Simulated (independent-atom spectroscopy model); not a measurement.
Calculated for a thin film: kinematic factor at the mean atomic weight, Rutherford cross section in the laboratory frame with L'Ecuyer screening, area = atoms × cross section. Energy loss, isotope splitting and nuclear resonances are left out, resolution is ideal, and atoms about as light as the ion give no peak. Conditions: 1.5 MeV ⁴He ions, scattering angle 170°.

Q: Which composition gives this spectrum?

```csv
energy (keV),relative intensity
1312,100.0
1384,61.9
```

In this model the signal per atom, relative to the largest, is 0.404 for the peak at 1312, 1.00 for the peak at 1384.

A. Sn₄Au
B. SnAu₃
C. Sn₂Au
D. SnAu₅

A: A. Assignments: 1312 Sn, 1384 Au. Intensity over signal per atom gives Sn 100.0/0.404 ≈ 250, Au 61.9/1.00 ≈ 62, in the ratio 4 : 1.
